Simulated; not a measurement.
## GdMg: computed DOS

```
Gd Mg
1.0
     3.82400    0.00000    0.00000
     0.00000    3.82400    0.00000
     0.00000    0.00000    3.82400
Gd Mg
1 1
Direct
  0.00000 0.00000 0.00000
  0.50000 0.50000 0.50000
```

The cell is COD entry 1522527, as deposited and not checked against the literature; nothing was relaxed.

Where the f shell is localised, expect the real compound to differ from this run without U.

Other magnetic orders may lie lower; this is the state that the run reached.

Spin–orbit coupling is left out, though it moves levels of the heavy atoms by tenths of an eV or more.

Level of theory: DFT, PBE, all-electron LAPW, scalar-relativistic.

Settings: a Γ-centred 11×11×11 k mesh, Fermi–Dirac smearing of 0.05 eV, basis error target 0.25 meV/atom, spin-polarised from start moments Gd1 7 μB, ending with a cell moment of 7.58 μB.

States per eV and cell, averaged over 0.4 eV, from -5.8 to 0.8 eV, with energies (bin centres) from the Fermi level; empty bins are left out. The partial columns, the largest 4 alone, are projections on Löwdin-orthogonalised atomic shells (those that the program's projection atoms carry: the occupied ones and, for some elements, an empty d or f shell; other empty shells have no column), summed over atoms of an element and both spins. Weights on diffuse s and p shells depend on that basis and aren't pure angular character.

| E (eV) | spin-up | spin-down | Gd 4f | Gd 5d | Gd 6s | Mg 3s |
| --- | --- | --- | --- | --- | --- | --- |
| -5.7 | 0.02 | 0.00 | 0.00 | 0.00 | 0.01 | 0.01 |
| -5.3 | 0.09 | 0.02 | 0.00 | 0.00 | 0.06 | 0.04 |
| -4.9 | 12.17 | 0.08 | 11.98 | 0.01 | 0.14 | 0.11 |
| -4.5 | 5.63 | 0.13 | 5.48 | 0.02 | 0.14 | 0.11 |
| -4.1 | 0.23 | 0.17 | 0.01 | 0.03 | 0.18 | 0.16 |
| -3.7 | 0.28 | 0.22 | 0.00 | 0.06 | 0.21 | 0.21 |
| -3.3 | 0.41 | 0.28 | 0.00 | 0.14 | 0.24 | 0.28 |
| -2.9 | 0.65 | 0.43 | 0.00 | 0.38 | 0.21 | 0.45 |
| -2.5 | 0.44 | 0.74 | 0.00 | 0.54 | 0.11 | 0.48 |
| -2.1 | 0.37 | 0.35 | 0.00 | 0.38 | 0.09 | 0.21 |
| -1.7 | 0.41 | 0.29 | 0.00 | 0.35 | 0.18 | 0.12 |
| -1.3 | 0.98 | 0.32 | 0.01 | 0.79 | 0.31 | 0.09 |
| -0.9 | 0.87 | 0.82 | 0.03 | 1.12 | 0.29 | 0.08 |
| -0.5 | 0.99 | 1.03 | 0.09 | 1.48 | 0.16 | 0.05 |
| -0.1 | 1.23 | 1.01 | 0.31 | 1.42 | 0.03 | 0.05 |
| 0.3 | 0.45 | 9.36 | 8.49 | 0.90 | 0.06 | 0.04 |
| 0.7 | 0.99 | 9.05 | 8.07 | 1.56 | 0.07 | 0.04 |

**Question.** Which of the resolved shells contributes most within 0.3 eV of the Fermi level?

**Answer.** Gd 5d, with 52 % of all states there; Gd 4f follows with 29 %.

**Question.** Where is the centre of the filled Gd 4f states between -14 eV and the top of the filled states?

**Answer.** -4.62 eV from the Fermi level.

Cost: the run behind this (2 atoms in its input) took 76 s of wall time on one thread (processor not recorded). The command was `dft run input.yaml --threads 1 --pin off --max-ram 3072MiB --backend cpu --events-out ev --progress --plain --runs-dir out`. The program was a development build.
